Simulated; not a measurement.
# Ga2AsP: how settings move the results

An exercise on one series of results from a longer session: the logs are not shown, and one member is left open.

Method: DFT PBE, scalar-relativistic, plane waves, PAW for the base; runs at other levels say so in their headings and inputs.

2 further runs of the same task are left out: 1 that didn't finish, 1 set aside as unsound or not needed.

## The structure to begin with

It takes space group R3m (No. 160, trigonal). Conventional cell: a = 3.930 Å, b = 3.930 Å, c = 19.252 Å, α = 90.00°, β = 90.00°, γ = 120.00°. Around Ga (site symmetry 3m) lie 3 P at 2.39 Å and 1 As at 2.45 Å. Ga (site symmetry 3m) has 1 P at 2.36 Å and 3 As at 2.42 Å as nearest neighbours. P (site symmetry 3m) is surrounded by 4 Ga at 2.36 to 2.39 Å. Around As (site symmetry 3m) lie 4 Ga at 2.42 to 2.45 Å.

Coordinates:

```
Ga P As
1.0
     1.96511    1.13456    6.41726
    -1.96511    1.13456    6.41726
     0.00000   -2.26911    6.41726
Ga P As
2 1 1
Cartesian
  0.0000 0.0000 19.2047
  0.0000 0.0000 9.6739
  0.0000 0.0000 12.0328
  0.0000 0.0000 2.4052
```

The structure comes from the Materials Project (structure only); it is used as listed.

## The base run, which the others are set against

Input file input.yaml:

```yaml
crystal:
  lattice:
    - [1.965109438, 1.134556463, 6.4172648725]
    - [-1.965109438, 1.134556463, 6.4172648725]
    - [0.0, -2.2691129261, 6.4172648725]
  atoms:
    - { symbol: Ga, position: [0.9975557, 0.9975557, 0.9975557] }
    - { symbol: Ga, position: [0.50249104, 0.50249104, 0.50249104] }
    - { symbol: P, position: [0.62501978, 0.62501978, 0.62501978] }
    - { symbol: As, position: [0.12493347, 0.12493347, 0.12493347] }
basis:
  ecutwfc: 420
kpoints:
  mp_grid: { grid: [12, 12, 12] }
hamiltonian:
  xc: pbe
scf:
  occupations: { method: gaussian, width: 0.02 }
output:
  forces: true
  stress: true
  eigenvalues: true
  populations: true
  write_density: true
  write_potential: true
  elf: true
  volumetric_format: npy
```

Its results, from an earlier run: -3294.8381 eV/atom at zero smearing, pressure 2.66 GPa, largest force 0.038 eV/Å, gap on the mesh 1.00 eV, in 7 SCF cycles and 79 s.

The first run:

Input file input.yaml:

```yaml
crystal:
  lattice:
    - [1.965109438, 1.134556463, 6.4172648725]
    - [-1.965109438, 1.134556463, 6.4172648725]
    - [0.0, -2.2691129261, 6.4172648725]
  atoms:
    - { symbol: Ga, position: [0.9975557, 0.9975557, 0.9975557] }
    - { symbol: Ga, position: [0.50249104, 0.50249104, 0.50249104] }
    - { symbol: P, position: [0.62501978, 0.62501978, 0.62501978] }
    - { symbol: As, position: [0.12493347, 0.12493347, 0.12493347] }
basis:
  ecutwfc: 420
kpoints:
  mp_grid: { grid: [12, 12, 12] }
hamiltonian:
  xc: lda
scf:
  occupations: { method: gaussian, width: 0.02 }
output:
  forces: true
  stress: true
  eigenvalues: true
  write_density: true
  write_potential: true
  elf: true
  volumetric_format: npy
```

Run with:

```
$ dft run input.yaml --threads 1 --pin off --max-ram 2560MiB --backend cpu --events-out ev --progress --plain --runs-dir out
```

Among the steps run: Functional: LDA; Functional set to PBEsol; Functional set to r2SCAN; Functional: HSE06; Functional: PBE0.

One of the session's tables, all rows but one given; the rest of the session is left out.

| functional | gap on the mesh (eV) | largest force (eV/Å) |
| --- | --- | --- |
| PBE | 1.00 | 0.038 |
| LDA | 0.80 | 0.009 |
| PBEsol | ? | ? |
| r2SCAN | 1.46 | 0.017 |
| HSE06 | 1.86 | 0.027 |
| PBE0 | 2.48 | 0.025 |

Estimate the missing values for PBEsol.

**Answer.** gap on the mesh (eV): 0.93; largest force (eV/Å): 0.025. In the column «gap on the mesh (eV)» it lies between LDA (0.80) and PBE (1.00).

CPU times come from a shared host, so they are rough. The hybrids ran on a coarser mesh, which can miss the band edges, so their gaps and times are not like for like.

These runs hit the time limit and are left out: r2SCANh.

Limits of these values: Warnings in the runs' records: stress exchange threshold loose, stress scf threshold loose.

Wall times with 4 atoms in the input, where recorded: PBEsol single point, 61 s; PBE single point, 79 s; LDA single point, 85 s; r2SCAN single point, 1.9 min; PBE single point with spin-orbit coupling, 5.3 min; HSE06 single point, 5.5 min; PBE0 single point, 6.1 min. They ran on one thread of Arm Neoverse V1. The times give a sense of scale, and aren't a controlled comparison. The machines were shared with other jobs. The program was a development build.
